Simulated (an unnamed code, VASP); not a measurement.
Two plane-wave programs on CdTe

```
Te Cd
1.0
     4.66395    0.00000    0.00000
    -2.33198    4.03910    0.00000
     0.00000    0.00000    7.65278
Te Cd
2 2
Direct
  0.66667 0.33333 0.87464
  0.33333 0.66667 0.37464
  0.66667 0.33333 0.50036
  0.33333 0.66667 0.00036
```

Change from the starting cell: volume scaled by 1.02.

Alike in both runs: task single point; functional PBE; k mesh 7 × 7 × 4; occupations fermi-dirac, width 0.05 eV; no spin polarisation.

```csv
,VASP,unnamed code
version,VASP 6.6.1,unnamed code
potentials or method,"VASP PAW PBE potentials, release 64 (Te, Cd)",unnamed-code PAW
plane-wave cutoff (eV),520,420
valence electrons in the cell,36,72
```

```csv
,VASP,unnamed code,unnamed code less VASP
gap on the k mesh at the Fermi level (eV),0.63,0.63,+0.003
least direct gap on the mesh (eV),0.63,0.63,+0.003
pressure (GPa),0.3,0.2,-0.10
```

The two sets of potentials don't hold the same shells in valence.

Caveats: spin-orbit coupling is left out, which moves the levels of the heavy elements; odd divisions of the mesh miss points on the zone boundary, where band edges often lie, so the gap on the mesh can be too wide (unnamed code).

Time and hardware:

- unnamed code: 9.6 s of wall time on 2 threads of an Arm Neoverse V1, started by `dft run input.yaml --threads 2 --pin off --max-ram 5120MiB --backend cpu --events-out ev --progress --plain --runs-dir out`.

Each time is that of a single run on a shared host, so it is rough. A run may also have computed things that aren't shown. The unnamed code was a development build. These times show the scale of the cost.
